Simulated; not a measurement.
## Strain and the gap of CaF₂ (Fm-3m)

CaF₂ (started from an entry of an open crystallographic database), relaxed with r2SCAN in a PAW code. Space group Fm-3m (No. 225), cubic; conventional cell a = 5.439 Å, 13.41 Å³ an atom. Ca is surrounded by 8 F at 2.36 Å; F is surrounded by 4 Ca at 2.36 Å.

The axes x, y and z are those of this cell:
```xyz
3
Lattice="0.0000 2.7196 2.7196 2.7196 0.0000 2.7196 2.7196 2.7196 0.0000" Properties=species:S:1:pos:R:3 pbc="T T T"
Ca    0.0000    0.0000    0.0000
F     1.3598    1.3598    1.3598
F     4.0794    4.0794    4.0794
```

Unstrained: The PBE gap is indirect, 7.376 eV (X to Γ), below the direct gap of 7.633 eV at Γ. r2SCAN gives an indirect gap of 8.032 eV, from X to Γ; the least direct gap is 8.293 eV at Γ. The HSE06 gap is indirect, 9.449 eV (X to Γ), below the direct gap of 9.719 eV at Γ. Meshes: PBE 8×8×8, r2SCAN 8×8×8, HSE06 6×6×6. Strains are changes of length per length, and xy shears are angles. After each strain the atoms were relaxed again with r2SCAN within the symmetry that the strain leaves, so tilts or polar shifts that break it weren't tested; points keep the names that they have in the unstrained zone. (Simulation; spin polarisation is off.)

Changes of the least gap in eV (an overlap counts as a negative gap):
```
                                                       strain  volume change (%)  space group     PBE  r2SCAN   HSE06  energy rise, r2SCAN (meV/atom)
                                     uniaxial +0.85 % along x               +0.8       I4/mmm  -0.068  -0.069  -0.071                             0.5
                 xy shear, engineering strain (angle) -2.51 %                0.0         Immm  +0.001  +0.001  +0.001                             0.9
epitaxial +3.07 % in the xy plane, free normal strain -1.57 %               +4.6       I4/mmm  -0.482  -0.485  -0.495                            14.4
                                     uniaxial -4.19 % along z               -4.2       I4/mmm  +0.039  +0.034  +0.060                            13.4
```

Uniaxial +0.85 % along x, other directions held. HSE06: the gap goes from 9.449 to 9.378 eV (-0.071 eV). Stress change with r2SCAN, compression positive: xx -1.43, yy -0.40, zz -0.40 GPa.

Xy shear, engineering strain (angle) -2.51 %. HSE06: the gap goes from 9.449 to 9.450 eV (+0.001 eV). Stress change with r2SCAN, compression positive: xx +0.03, yy +0.03, zz +0.04, xy +0.89 GPa.

Epitaxial +3.07 % in the xy plane, free normal strain -1.57 %. HSE06: the gap goes from 9.449 to 8.954 eV (-0.495 eV); the X points, equivalent before, split by 246 meV, and the valence top lies at those like (1/2, 1/2, 0). Stress change with r2SCAN, compression positive: xx -5.40, yy -5.40, zz -0.01 GPa.

Uniaxial -4.19 % along z, other directions held. HSE06: the gap goes from 9.449 to 9.509 eV (+0.060 eV); the X points, equivalent before, split by 253 meV, and the valence top lies at those like (1/2, 1/2, 0). Stress change with r2SCAN, compression positive: xx +2.39, yy +2.39, zz +7.92 GPa.

The meshes of the hybrids are coarse, so their gaps aren't converged to the digits shown.

Wall time of the runs with 3 atoms in the input: PBE single point (5 runs), 0.5 to 1.1 s each; r2SCAN single point (5 runs), 0.97 to 2.2 s each; HSE06 single point (5 runs), 14 to 23 s each. They ran on 4 threads of Arm Neoverse V2. Launch command: `dft run input.yaml --threads 4 --pin off --max-ram 4608MiB --backend cpu --events-out ev --progress --plain --runs-dir out`. This isn't a like-for-like benchmark. The hosts were shared, so the times are rough. The program was a development build.
